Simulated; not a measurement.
**What is wrong with this input? (SiO2)**

The input below was meant for crystalline SiO2, with PBE, plane waves and PAW. Its settings were carried over from an input for a code that works in rydberg.

```yaml
crystal:
  lattice:
    - [4.2573816869, -2.4585013378, 0.0]
    - [4.2573816869, 2.4585013378, 0.0]
    - [0.0, 0.0, 5.407]
  atoms:
    - { symbol: Si, position: [0.4701, 0.0, 0.1667] }
    - { symbol: Si, position: [0.52995, 0.47005, 0.5] }
    - { symbol: Si, position: [0.0, 0.5299, 0.8333] }
    - { symbol: O, position: [0.2671, 0.5861, 0.7147] }
    - { symbol: O, position: [0.8536, 0.4137, 0.6193] }
    - { symbol: O, position: [0.5863, 0.1464, 0.3807] }
    - { symbol: O, position: [0.146, 0.2679, 0.0493] }
    - { symbol: O, position: [0.4139, 0.7329, 0.2853] }
    - { symbol: O, position: [0.7321, 0.854, 0.9507] }
basis:
  ecutwfc: 60
kpoints:
  mp_grid: { grid: [6, 6, 4] }
hamiltonian:
  xc: pbe
scf:
  occupations: { method: gaussian, width: 0.02 }
  max_iter: 58
output:
  forces: true
  stress: true
  eigenvalues: true
```

Command:

```bash
dft run input.yaml --threads 2 --pin off --max-ram 5120MiB --backend cpu --events-out ev --progress --plain --runs-dir out
```

The program printed (HF is the Harris–Foulkes energy, dr2 the density residual in eV):

```text
Warning: basis.ecutwfc = 60 eV is below the records' recommended 420 eV, and the density's cutoff is lower with it unless basis.ecutrho_ratio is high enough to keep the records' density cutoff: compare with a run at a higher cutoff
Pseudopotential: Si, paw, valence charge 4, recommended cutoff 420 eV (normal)
Pseudopotential: O, paw, valence charge 6, recommended cutoff 420 eV (normal)
Crystal: 9 atoms, lattice volume = 113.188 Å³
Basis set: ecut = 60 eV, 121 PW (Γ), exchange–correlation on 30×30×30 points (8 copies of the dense FFT grid, shifted against one another)
Bands: 33, of which v1, the nominal top of the filled ones, is band 24 counted from 1 (23 counted from 0)
Symmetry: 2 space group operations
Space group: C2 (ITA 5), of the structure as read, at distance tolerance 4.8e-5 Å
k-points: 47 of 144 (time reversal used)
Initial density: superposition of atomic densities, corrected by the library's trained network
SCF iter   1: HF=-5012.950935 eV  Δρ=6.96e-1  dr2=4.15e2
SCF iter   2: HF=-4736.499347 eV  Δρ=6.69e-2  dr2=5.74e0
SCF iter   3: HF=-4734.619120 eV  Δρ=2.09e-2  dr2=5.66e-1
automatic band count: iteration 3 solves 32 bands in place of 33: the levels show a gap, and the empty bands left out lie too high to hold charge; the band table lists the bands solved (type scf.n_extra_bands for more)
SCF iter   4: HF=-4734.727720 eV  Δρ=2.49e-3  dr2=9.21e-3
automatic band count: iteration 4 solves 31 bands in place of 32: the levels show a gap, and the empty bands left out lie too high to hold charge; the band table lists the bands solved (type scf.n_extra_bands for more)
   ...
SCF iter   7: HF=-4734.654261 eV  Δρ=9.34e-5  dr2=7.91e-6
SCF iter   8: HF=-4734.654260 eV  Δρ=5.36e-5  dr2=2.51e-6
SCF iter   9: F=-4734.654259 eV  HF=-4734.654259 eV  Δρ=7.59e-6  dr2=5.43e-8
SCF 1 converged in 9 iterations: F = -4734.654259 eV  dr2 = 5.43e-8
SCF converged after 9 iterations
Free energy (F): -4734.654259 eV
E sigma→0 (E₀):  -4734.654259 eV
Fermi energy:    8.906958 eV
--- Forces (eV/Å), atoms counted from 1 ---
  atom   1  Si     1.59605415    -1.23161247    -0.57856197
  atom   2  Si     0.00000000     1.69077143    -0.00000000
  atom   3  Si    -1.59605415    -1.23161247     0.57856197
  atom   4  O     10.22719365     5.24116785     5.77549806
  atom   5  O      0.01723899   -11.22620112    -6.15388921
  atom   6  O     -0.01723899   -11.22620112     6.15388921
  atom   7  O     -9.50917765     6.37121603     5.80518636
  atom   8  O    -10.22719365     5.24116785    -5.77549806
  atom   9  O      9.50917765     6.37121603    -5.80518636
--- Stress (GPa, compression-positive) ---
      162.503589      -0.000000       0.527777
       -0.000000     161.121395      -0.000000
        0.527815      -0.000000     167.321644
  P = ⅓ Tr σ = 163.6489 GPa (1636.489 kbar)
```

Problem. The run finished without an error. What is wrong all the same?

Solution. The fault is a cutoff meant in rydberg typed as eV. A bare number is read in eV; 1 Ry is 13.606 eV. The cure is a cutoff in eV, here the recommended one.

Fix (which also takes the iteration limit of the reference run):

```diff
 basis:
-  ecutwfc: 60
+  ecutwfc: 420
 scf:
-  max_iter: 58
```

Result of the mended run: a largest force of 0.414 eV/Å, a gap on the mesh of 5.99 eV. The faulty run's energy lay 65.27 eV per atom higher.

Time of the mended run: 20 s on 2 threads of Intel(R) Xeon(R) Processor @ 2.50GHz (Skylake/Cascade Lake), with other jobs on the host, peak memory 0.45 GiB.